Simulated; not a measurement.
# In (Im-3m): notebook

One crystal, In, is run at these levels: LDA; tasks: single point, equation of state.

All numbers are computed with an electronic-structure code; they aren't measurements. Logs are shortened: lines on timing, memory, paths and dates and some standing lists are left out, and cuts for length are marked.

**1. Starting point**

Symmetry: Im-3m, No. 229, cubic system. The conventional cell has a = 3.765 Å, b = 3.765 Å, c = 3.765 Å, α = 90.00°, β = 90.00°, γ = 90.00°. In (site symmetry m-3m) has 8 In at 3.26 Å as nearest neighbours.

This isn't the form of In at room conditions, which is tetragonal.

**2. Single point, LDA, 25.08 Å³/atom (volume scaled by 0.94)**

Contents of input.yaml:

```yaml
crystal:
  lattice:
    - [-1.8440955744, 1.8440955744, 1.8440955744]
    - [1.8440955744, -1.8440955744, 1.8440955744]
    - [1.8440955744, 1.8440955744, -1.8440955744]
  atoms:
    - { symbol: In, position: [0.0, 0.0, 0.0] }
kpoints:
  mp_grid: { grid: [10, 10, 10] }
scf:
  occupations: { method: fermi_dirac, width: 0.05 }
hamiltonian:
  xc: lda
  pseudopotentials: { kind: all_electron, lapw: { basis_error: 0.001 } }
output:
  forces: true
  stress: true
  eigenvalues: true
```

Potentials or basis: all-electron LAPW, scalar-relativistic.

On the command line:

```
$ dft run input.yaml --threads 1 --pin off --max-ram 3072MiB --backend cpu --events-out ev --progress --plain --runs-dir out
```

The program printed:

```text
Warning: RAYON_NUM_THREADS=1 ignored (pool sized by the plan → 1); use --threads N
LAPW: plane waves up to 7.014 Å⁻¹, error target 1.0e-3 eV per atom; small_component_spin mean_spin; In in spheres of 1.597 Å, 21 of its electrons in bands, Dirac shells [] (how accurate: hamiltonian.pseudopotentials.lapw.basis_error, Limitations)
Engine: dft, x86_64-unknown-linux-gnu
Pseudopotentials: kind: all_electron
Pseudopotential: In, LAPW, valence charge 21, lapw/all_electron/scalar/gaussian/In, Koelling and Harmon's equation, gaussian nucleus
Functional definition: SPW92
  exchange = slater_x
  correlation = pw_c
Crystal: 1 atoms, lattice volume = 25.085 Å³
Basis set: ecut = 187.4303007839809 eV, 141 PW (Γ), exchange–correlation at level 2
Bands: 15, of which v1, the nominal top of the filled ones, is band 11 counted from 1 (10 counted from 0)
Symmetry: 48 space group operations
Space group: Im-3m (ITA 229), of the structure as read, at distance tolerance 2.9e-5 Å
k-points: 47 of 1000
Non-local potential: In, projectors of the file, none
Initial density: superposition of atomic densities (chi_scale 0.1, normalization cell)
Initial wavefunctions: plane waves of lowest kinetic energy (no species holds an atomic orbital)
Functional: x = slater, c = lda
iter 1 solved again at ethr=2.86e-5 eV; its pass at ethr=1.00e-1 eV (dr2=6.00e-3 eV) is discarded
SCF iter   1: F=—  HF=-159905.484694 eV  |F-HF|=—  |Δ(HF+E_count)|=         —  Δρ=5.84e-3  dr2=6.04e-3  ethr=2.86e-5  ⟨swp⟩=3.6  Hψ=5163  notcnv=0
preconditioner: auto → Kerker (q_TF=auto, 2.649 Å⁻¹)  [metal: Δε(μ)=0.053 eV  Ē_g=19.686 eV  σ=0.050 eV  W_gap=0.26  n_scr=12 (ndim 8)  ℏωp=26.7 eV  f_vac=0.000  D(μ)=0.69/eV (n_scr^D=0)]
SCF iter   2: F=—  HF=-159905.450809 eV  |F-HF|=—  |Δ(HF+E_count)|=   3.39e-2  Δρ=2.93e-3  dr2=1.80e-3  ethr=2.86e-5  ⟨swp⟩=2.0  Hψ=2039  notcnv=0
SCF iter   3: F=—  HF=-159905.448006 eV  |F-HF|=—  |Δ(HF+E_count)|=   2.80e-3  Δρ=1.96e-3  dr2=9.36e-4  ethr=8.58e-6  ⟨swp⟩=2.0  Hψ=2000  notcnv=0
SCF iter   4: F=—  HF=-159905.447500 eV  |F-HF|=—  |Δ(HF+E_count)|=   5.05e-4  Δρ=8.24e-4  dr2=2.21e-4  ethr=4.46e-6  ⟨swp⟩=2.0  Hψ=1999  notcnv=0
iter 5 solved again at ethr=8.61e-8 eV; its pass at ethr=1.05e-6 eV (dr2=1.81e-5 eV) is discarded
SCF iter   5: F=—  HF=-159905.447553 eV  |F-HF|=—  |Δ(HF+E_count)|=   5.27e-5  Δρ=2.18e-4  dr2=1.81e-5  ethr=8.61e-8  ⟨swp⟩=2.0  Hψ=3386  notcnv=0
SCF iter   6: F=—  HF=-159905.447554 eV  |F-HF|=—  |Δ(HF+E_count)|=   1.35e-6  Δρ=5.80e-5  dr2=6.40e-7  ethr=8.60e-8  ⟨swp⟩=2.0  Hψ=1997  notcnv=0
SCF iter   7: F=-159905.447555 eV  HF=-159905.447555 eV  |F-HF|=5.06e-9  |Δ(HF+E_count)|=   1.26e-7  Δρ=9.09e-6  dr2=1.47e-8  ethr=3.05e-9  ⟨swp⟩=2.0  Hψ=1997  notcnv=0
SCF 1 converged in 7 iterations: F = -159905.447555 eV  dr2 = 1.47e-8
SCF converged after 7 iterations
Free energy (F): -159905.447555 eV
Harris-Foulkes:  -159905.447555 eV  (|F-HF|=5.06e-9)
Internal energy: -159905.442169 eV  (E = F + TS)
E sigma→0 (E₀):  -159905.444862 eV
Entropy (-TS):   -0.005386 eV (-5.386 meV/atom)
Fermi energy:    13.841649 eV
--- Per-component energies (eV) ---
  E_band       = -536.336706
  E_kinetic    = 167794.565095
  E_xc         = -4210.624430
  E_electrostatic = -323489.382834  (all electrons and nuclei)
  E_smearing   = -0.005386  (= −TS)
  E_closure    = 0.000000  (closes the sum)
  E_atoms      = -159902.245388  (free atoms, spherical and without spin; not in F)
  Σ components = -159905.447555   (vs F -159905.447555, Δ=0.00e0)
  Basis errors (estimates in eV, not in F): energy 2.4e-4 per atom: plane waves 2.3e-4 (1.2e-4 summed), levels above the bands 1.8e-112, relativity 1.9e-9, radial functions 2.7e-6, core shells 2.0e-9; eigenvalues (radial functions only) 3.9e-5; not estimated: angular momenta, meshes, grids; target (lapw.basis_error) 1.0e-3; muffin-tin radii In 1.597 Å
--- Forces (eV/Å), atoms counted from 1 ---
  atom   1  In    -0.00000000    -0.00000000     0.00000000
  max |Σ_I F_I| component: 3.62e-31 eV/Å
--- Stress (GPa, compression-positive) ---
       -0.491387      -0.000000       0.000000
       -0.000000      -0.491387       0.000000
        0.000000       0.000000      -0.491387
  P = ⅓ Tr σ = -0.4914 GPa (-4.914 kbar)
--- Band table (eV; the first three rows and the last of 47) ---
  k-point 0: bands = ["-101.1620", "-59.7495", "-59.7495", "-59.7495", "-0.7104", "-0.7104", "-0.7104", "-0.3949", "-0.3949", "4.0512", "25.3319", "25.3319", "25.3319", "27.1345", "27.1345"]
  k-point 1: bands = ["-101.1619", "-59.7505", "-59.7499", "-59.7495", "-0.7228", "-0.7000", "-0.6639", "-0.4079", "-0.3952", "4.2911", "23.1500", "24.3024", "24.7408", "26.1922", "26.4894"]
  k-point 2: bands = ["-101.1617", "-59.7531", "-59.7510", "-59.7494", "-0.7552", "-0.6871", "-0.5399", "-0.4329", "-0.3960", "5.0209", "19.5328", "22.6276", "23.4772", "25.4301", "25.5890"]
  k-point 46: bands = ["-101.1607", "-59.7582", "-59.7582", "-59.7582", "-0.8400", "-0.8400", "-0.2465", "-0.2465", "-0.2465", "15.0625", "15.1481", "15.1481", "15.1481", "19.4246", "19.4246"]
```

Run time: 1.9 s. Hardware: 1 thread of Intel Xeon 6975P-C (Granite Rapids), shared host; peak memory 0.28 GiB.

Results:

| Item | Value |
| --- | --- |
| Free energy | -159905.4476 eV |
| Pressure | -0.5 GPa |
| Band gap on the k mesh | none (metal or under the smearing width) |

**3. Single point, LDA, 25.62 Å³/atom (volume scaled by 0.96)**

Changes to input.yaml since step 2:

```diff
@@ -2,5 +2,5 @@
   lattice:
-    - [-1.8440955744, 1.8440955744, 1.8440955744]
-    - [1.8440955744, -1.8440955744, 1.8440955744]
-    - [1.8440955744, 1.8440955744, -1.8440955744]
+    - [-1.8570825908, 1.8570825908, 1.8570825908]
+    - [1.8570825908, -1.8570825908, 1.8570825908]
+    - [1.8570825908, 1.8570825908, -1.8570825908]
   atoms:
```

Potentials or basis: all-electron LAPW, scalar-relativistic.

On the command line:

```
$ dft run input.yaml --threads 1 --pin off --max-ram 3072MiB --backend cpu --events-out ev --progress --plain --runs-dir out
```

Run time: 2 s. Hardware: 1 thread of Intel Xeon 6975P-C (Granite Rapids), shared host; peak memory 0.28 GiB.

The run converged. Its results:

| Property | Result |
| --- | --- |
| Free energy | -159905.4444 eV |
| Pressure | -1.4 GPa |
| Band gap on the k mesh | none (metal or under the smearing width) |

**4. Single point, LDA, 26.15 Å³/atom (volume scaled by 0.98)**

Changes to input.yaml since step 3:

```diff
@@ -2,5 +2,5 @@
   lattice:
-    - [-1.8570825908, 1.8570825908, 1.8570825908]
-    - [1.8570825908, -1.8570825908, 1.8570825908]
-    - [1.8570825908, 1.8570825908, -1.8570825908]
+    - [-1.8698904617, 1.8698904617, 1.8698904617]
+    - [1.8698904617, -1.8698904617, 1.8698904617]
+    - [1.8698904617, 1.8698904617, -1.8698904617]
   atoms:
```

On the command line:

```
$ dft run input.yaml --threads 1 --pin off --max-ram 3072MiB --backend cpu --events-out ev --progress --plain --runs-dir out
```

Run time: 2 s. Hardware: 1 thread of Intel Xeon 6975P-C (Granite Rapids), shared host; peak memory 0.28 GiB.

It converged, with:

```
Free energy            : -159905.4385 eV
Pressure               : -2.1 GPa
Band gap on the k mesh : none (metal or under the smearing width)
```

**5. Single point, LDA, 26.69 Å³/atom**

Changes to input.yaml since step 4:

```diff
@@ -2,5 +2,5 @@
   lattice:
-    - [-1.8698904617, 1.8698904617, 1.8698904617]
-    - [1.8698904617, -1.8698904617, 1.8698904617]
-    - [1.8698904617, 1.8698904617, -1.8698904617]
+    - [-1.88252524, 1.88252524, 1.88252524]
+    - [1.88252524, -1.88252524, 1.88252524]
+    - [1.88252524, 1.88252524, -1.88252524]
   atoms:
```

On the command line:

```
$ dft run input.yaml --threads 1 --pin off --max-ram 3072MiB --backend cpu --events-out ev --progress --plain --runs-dir out
```

Run time: 2.1 s. Hardware: 1 thread of Intel Xeon 6975P-C (Granite Rapids), shared host; peak memory 0.27 GiB.

It converged, with:

| Item | Value |
| --- | --- |
| Free energy | -159905.4302 eV |
| Pressure | -2.8 GPa |
| Band gap on the k mesh | none (metal or under the smearing width) |

**6. Single point, LDA, 27.22 Å³/atom (volume scaled by 1.02)**

Changes to input.yaml since step 5:

```diff
@@ -2,5 +2,5 @@
   lattice:
-    - [-1.88252524, 1.88252524, 1.88252524]
-    - [1.88252524, -1.88252524, 1.88252524]
-    - [1.88252524, 1.88252524, -1.88252524]
+    - [-1.8949926579, 1.8949926579, 1.8949926579]
+    - [1.8949926579, -1.8949926579, 1.8949926579]
+    - [1.8949926579, 1.8949926579, -1.8949926579]
   atoms:
```

Potentials or basis: all-electron LAPW, scalar-relativistic.

On the command line:

```
$ dft run input.yaml --threads 1 --pin off --max-ram 3072MiB --backend cpu --events-out ev --progress --plain --runs-dir out
```

Wall time 2.1 s (1 thread of Intel Xeon 6975P-C (Granite Rapids), shared host); peak memory 0.28 GiB.

Results (log left out):

- Free energy: -159905.4197 eV
- Pressure: -3.4 GPa
- Band gap on the k mesh: none (metal or under the smearing width)

**7. Single point, LDA, 27.75 Å³/atom (volume scaled by 1.04)**

Changes to input.yaml since step 6:

```diff
@@ -2,5 +2,5 @@
   lattice:
-    - [-1.8949926579, 1.8949926579, 1.8949926579]
-    - [1.8949926579, -1.8949926579, 1.8949926579]
-    - [1.8949926579, 1.8949926579, -1.8949926579]
+    - [-1.9072981498, 1.9072981498, 1.9072981498]
+    - [1.9072981498, -1.9072981498, 1.9072981498]
+    - [1.9072981498, 1.9072981498, -1.9072981498]
   atoms:
```

On the command line:

```
$ dft run input.yaml --threads 1 --pin off --max-ram 3072MiB --backend cpu --events-out ev --progress --plain --runs-dir out
```

It took 2 s on 1 thread of Intel Xeon 6975P-C (Granite Rapids), shared host; peak memory 0.27 GiB.

Results (log left out):

* Free energy: -159905.4073 eV
* Pressure: -4.0 GPa
* Band gap on the k mesh: none (metal or under the smearing width)

**8. Single point, LDA, 28.29 Å³/atom (volume scaled by 1.06)**

Changes to input.yaml since step 7:

```diff
@@ -2,5 +2,5 @@
   lattice:
-    - [-1.9072981498, 1.9072981498, 1.9072981498]
-    - [1.9072981498, -1.9072981498, 1.9072981498]
-    - [1.9072981498, 1.9072981498, -1.9072981498]
+    - [-1.9194468732, 1.9194468732, 1.9194468732]
+    - [1.9194468732, -1.9194468732, 1.9194468732]
+    - [1.9194468732, 1.9194468732, -1.9194468732]
   atoms:
```

On the command line:

```
$ dft run input.yaml --threads 1 --pin off --max-ram 3072MiB --backend cpu --events-out ev --progress --plain --runs-dir out
```

It took 2.2 s on 1 thread of Intel Xeon 6975P-C (Granite Rapids), shared host; peak memory 0.28 GiB.

The run converged. Its results:

| Item | Value |
| --- | --- |
| Free energy | -159905.3931 eV |
| Pressure | -4.5 GPa |
| Band gap on the k mesh | none (metal or under the smearing width) |

**9. Equation of state, LDA**

Potentials or basis: all-electron LAPW, scalar-relativistic.

This step only gathers the single runs of the series.

Results:

* Equilibrium volume: 24.81 Å³/atom (rough: see the caveat)
* Bulk modulus: 46 GPa (rough)

Energy against volume, from the lowest point:
```csv
volume (Å³/atom),energy (meV/atom)
25.085,0.00
25.618,3.14
26.152,9.03
26.686,17.36
27.220,27.86
27.753,40.29
28.287,54.41
```

Caveat: the minimum lies near or beyond the end of the volumes run.
